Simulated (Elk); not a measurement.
**Band table of In2Pt, speed of light × 0.85**

```yaml
crystal:
  lattice:
    - [0.00000, 3.18200, 3.18200]
    - [3.18200, 0.00000, 3.18200]
    - [3.18200, 3.18200, 0.00000]
  atoms:
    - { symbol: In, position: [0.25000, 0.25000, 0.25000] }
    - { symbol: In, position: [0.75000, 0.75000, 0.75000] }
    - { symbol: Pt, position: [0.00000, 0.00000, 0.00000] }
```

The cell is entry 9009697 of the Crystallography Open Database, unrelaxed.

Level of theory: DFT with PBE, scalar-relativistic, in Elk 11.2.3 (with local patches); a Γ-centred 9×9×9 k mesh, Fermi–Dirac smearing of 0.054 eV, R·Kmax = 7.5, lmax = 8, sphere radii In 2.38, Pt 2.56 bohr, no spin polarisation. all-electron APW+lo with Dirac cores.

This run: speed of light scaled by 0.85.

The speed of light is scaled for the sake of the experiment; factors under 1 make relativity stronger than in nature.

Spin–orbit coupling is left out of the bands (the Dirac cores keep it), which matters for the heavy atoms. Elk's basis wasn't converged run by run.

Path points, in fractions of the reciprocal vectors: Γ (0.000, 0.000, 0.000), X (0.500, 0.000, 0.500), U (0.625, 0.250, 0.625), K (0.375, 0.375, 0.750), L (0.500, 0.500, 0.500), W (0.500, 0.250, 0.750). The distance column jumps between branches of the path. Levels in eV from the Fermi level; bands 17 to 40, counted from the lowest band of the run. The gap is zero.

```
# k(1/Å) point b17 b18 b19 b20 b21 b22 b23 b24 b25 b26 b27 b28 b29 b30 b31 b32 b33 b34 b35 b36 b37 b38 b39 b40
0.000 Γ -14.38 -14.38 -14.18 -14.18 -14.18 -13.84 -13.84 -13.84 -13.59 -13.59 -10.46 -4.07 -4.07 -4.07 -2.62 -2.62 0.47 4.27 4.56 4.56 4.56 4.58 4.58 4.58
0.141 - -14.38 -14.37 -14.19 -14.19 -14.19 -13.85 -13.85 -13.84 -13.64 -13.60 -10.37 -4.19 -4.05 -4.05 -2.66 -2.63 0.58 3.11 3.37 3.37 4.76 5.24 5.65 5.65
0.282 - -14.38 -14.31 -14.22 -14.17 -14.17 -13.88 -13.88 -13.84 -13.72 -13.61 -10.11 -4.47 -3.98 -3.98 -2.78 -2.63 0.83 1.69 2.21 2.21 4.64 5.34 6.28 6.28
0.423 - -14.36 -14.26 -14.22 -14.14 -14.14 -13.90 -13.90 -13.86 -13.82 -13.62 -9.66 -4.81 -3.84 -3.84 -2.98 -2.64 0.20 1.08 1.13 1.13 4.05 6.31 6.92 6.92
0.564 - -14.35 -14.28 -14.13 -14.10 -14.10 -13.96 -13.94 -13.94 -13.84 -13.62 -9.04 -5.11 -3.63 -3.63 -3.32 -2.65 -1.18 0.17 0.17 1.27 3.67 7.59 7.72 7.72
0.705 - -14.34 -14.31 -14.06 -14.06 -14.06 -14.05 -13.97 -13.97 -13.83 -13.63 -8.25 -5.35 -3.98 -3.35 -3.35 -2.66 -2.15 -0.67 -0.67 1.39 3.45 8.66 8.66 9.03
0.846 - -14.33 -14.33 -14.14 -14.04 -14.04 -14.00 -13.99 -13.99 -13.83 -13.63 -7.30 -5.49 -5.04 -3.03 -3.03 -2.66 -2.58 -1.34 -1.34 1.46 3.35 9.63 9.63 10.35
0.987 X -14.34 -14.32 -14.17 -14.03 -14.03 -14.00 -14.00 -13.98 -13.82 -13.63 -6.32 -6.10 -5.54 -2.84 -2.84 -2.69 -2.67 -1.64 -1.64 1.48 3.32 10.17 10.17 10.97
1.104 - -14.32 -14.31 -14.17 -14.03 -14.02 -14.01 -14.00 -13.97 -13.83 -13.64 -6.30 -6.05 -5.57 -2.89 -2.86 -2.80 -2.73 -1.67 -1.49 1.69 3.50 9.55 9.57 10.66
1.220 - -14.29 -14.28 -14.17 -14.03 -14.02 -14.01 -14.01 -13.95 -13.84 -13.68 -6.25 -6.08 -5.54 -3.28 -2.90 -2.86 -2.67 -1.75 -1.12 2.06 4.13 8.54 8.64 9.56
1.336 U -14.25 -14.24 -14.19 -14.06 -14.03 -14.00 -13.99 -13.92 -13.87 -13.75 -6.46 -6.16 -5.22 -3.59 -2.98 -2.96 -2.46 -1.87 -0.61 2.35 5.15 7.49 7.77 8.63
1.941 K -14.25 -14.24 -14.19 -14.06 -14.03 -14.00 -13.99 -13.92 -13.87 -13.75 -6.46 -6.16 -5.22 -3.59 -2.98 -2.96 -2.46 -1.87 -0.61 2.35 5.15 7.49 7.77 8.63
2.072 - -14.21 -14.20 -14.17 -14.09 -14.06 -13.98 -13.97 -13.91 -13.87 -13.85 -7.14 -6.01 -4.67 -3.70 -3.07 -3.04 -2.10 -2.03 0.06 2.61 6.27 6.36 6.91 8.12
2.203 - -14.24 -14.17 -14.09 -14.09 -14.08 -13.99 -13.96 -13.95 -13.92 -13.82 -7.90 -5.81 -4.16 -3.43 -3.22 -3.05 -2.21 -1.63 0.82 2.89 5.32 6.20 6.26 8.62
2.334 - -14.27 -14.19 -14.12 -14.06 -14.04 -14.03 -13.98 -13.91 -13.89 -13.76 -8.63 -5.54 -3.98 -3.40 -3.00 -2.77 -2.20 -1.05 1.64 3.22 4.38 5.63 5.78 7.82
2.465 - -14.30 -14.21 -14.17 -14.14 -14.09 -13.96 -13.91 -13.87 -13.85 -13.71 -9.27 -5.22 -3.93 -3.59 -2.91 -2.64 -1.33 -0.38 2.48 3.56 3.63 5.20 5.38 7.13
2.595 - -14.33 -14.26 -14.22 -14.17 -14.14 -13.91 -13.88 -13.87 -13.77 -13.67 -9.78 -4.85 -3.95 -3.77 -2.81 -2.66 -0.07 0.26 2.96 3.30 4.09 4.90 5.14 6.59
2.726 - -14.36 -14.33 -14.21 -14.18 -14.17 -13.87 -13.86 -13.86 -13.69 -13.64 -10.16 -4.49 -4.00 -3.93 -2.72 -2.65 0.62 1.35 2.90 4.00 4.39 4.70 5.24 6.21
2.857 - -14.38 -14.37 -14.20 -14.19 -14.18 -13.85 -13.85 -13.85 -13.62 -13.61 -10.39 -4.19 -4.05 -4.04 -2.65 -2.63 0.56 2.88 3.54 4.43 4.44 4.60 5.57 5.62
2.988 Γ -14.38 -14.38 -14.18 -14.18 -14.18 -13.84 -13.84 -13.84 -13.59 -13.59 -10.46 -4.07 -4.07 -4.07 -2.62 -2.62 0.47 4.27 4.56 4.56 4.56 4.58 4.58 4.58
3.131 - -14.37 -14.37 -14.20 -14.19 -14.19 -13.86 -13.85 -13.85 -13.62 -13.62 -10.37 -4.22 -4.04 -4.04 -2.65 -2.65 0.56 2.70 3.85 3.85 4.48 5.16 5.16 5.65
3.273 - -14.34 -14.34 -14.20 -14.17 -14.17 -13.87 -13.87 -13.86 -13.67 -13.67 -10.10 -4.58 -3.94 -3.94 -2.69 -2.69 0.26 1.66 3.13 3.13 4.55 5.32 5.32 5.48
3.416 - -14.28 -14.28 -14.19 -14.14 -14.14 -13.89 -13.89 -13.89 -13.73 -13.73 -9.66 -5.06 -3.81 -3.81 -2.73 -2.73 -0.98 1.84 2.47 2.47 4.21 5.22 5.22 6.00
3.558 - -14.20 -14.20 -14.17 -14.11 -14.11 -13.93 -13.93 -13.93 -13.82 -13.82 -9.09 -5.60 -3.70 -3.70 -2.71 -2.71 -2.14 1.90 1.90 2.18 3.75 5.09 5.09 7.08
3.701 - -14.14 -14.12 -14.12 -14.07 -14.07 -13.98 -13.97 -13.97 -13.91 -13.91 -8.46 -6.18 -3.65 -3.65 -2.90 -2.66 -2.66 1.51 1.51 2.49 3.35 5.00 5.00 8.53
3.843 L -14.12 -14.04 -14.04 -14.02 -14.02 -14.02 -14.02 -14.00 -13.99 -13.99 -8.11 -6.52 -3.64 -3.64 -3.15 -2.62 -2.62 1.37 1.37 2.67 3.13 4.97 4.97 9.90
3.960 - -14.13 -14.08 -14.07 -14.06 -14.04 -14.00 -14.00 -13.99 -13.96 -13.96 -8.04 -6.49 -3.67 -3.61 -3.21 -2.64 -2.62 0.70 1.20 3.08 3.23 5.19 5.35 9.04
4.076 - -14.15 -14.12 -14.12 -14.08 -14.04 -14.00 -13.98 -13.95 -13.92 -13.92 -7.83 -6.41 -3.77 -3.55 -3.36 -2.68 -2.60 -0.26 0.74 3.18 3.82 5.92 6.20 8.22
4.192 - -14.18 -14.16 -14.15 -14.10 -14.03 -14.00 -13.97 -13.92 -13.88 -13.88 -7.48 -6.29 -3.90 -3.81 -3.33 -2.70 -2.57 -1.10 0.15 3.51 4.14 6.58 7.22 8.06
4.309 - -14.20 -14.19 -14.19 -14.11 -14.02 -14.01 -13.96 -13.90 -13.85 -13.85 -7.02 -6.16 -4.36 -4.03 -3.15 -2.72 -2.51 -1.72 -0.40 3.97 4.37 6.28 7.60 8.24
4.425 - -14.22 -14.21 -14.21 -14.12 -14.01 -14.01 -13.95 -13.89 -13.83 -13.83 -6.47 -6.05 -5.02 -4.12 -2.94 -2.71 -2.44 -2.16 -0.80 4.44 4.57 5.86 6.95 9.13
4.541 W -14.22 -14.22 -14.22 -14.12 -14.01 -14.01 -13.95 -13.88 -13.82 -13.82 -6.01 -6.01 -5.53 -4.16 -2.82 -2.66 -2.40 -2.40 -0.95 4.68 4.68 5.67 6.66 9.53
4.665 - -14.25 -14.25 -14.19 -14.09 -14.02 -14.00 -13.97 -13.89 -13.86 -13.76 -6.14 -5.85 -5.65 -3.95 -2.83 -2.66 -2.58 -2.18 -1.01 3.45 4.93 6.06 7.59 9.59
4.788 - -14.29 -14.28 -14.17 -14.05 -14.02 -14.00 -14.00 -13.94 -13.84 -13.69 -6.24 -5.87 -5.70 -3.48 -2.83 -2.72 -2.67 -1.95 -1.18 2.44 4.07 7.56 8.99 9.77
4.912 - -14.32 -14.31 -14.16 -14.02 -14.02 -14.01 -14.00 -13.97 -13.83 -13.64 -6.30 -6.04 -5.58 -2.96 -2.84 -2.81 -2.67 -1.74 -1.45 1.74 3.51 9.11 10.02 10.47
5.035 X -14.34 -14.32 -14.17 -14.03 -14.03 -14.00 -14.00 -13.98 -13.82 -13.63 -6.32 -6.10 -5.54 -2.84 -2.84 -2.69 -2.67 -1.64 -1.64 1.48 3.32 10.17 10.17 10.97
```

The Elk run behind this (3 atoms in its input) took 89 s of wall time on one thread of Arm Neoverse N1. The command was `OMP_NUM_THREADS=1 elk`. The host was shared with other jobs, which can slow a run.
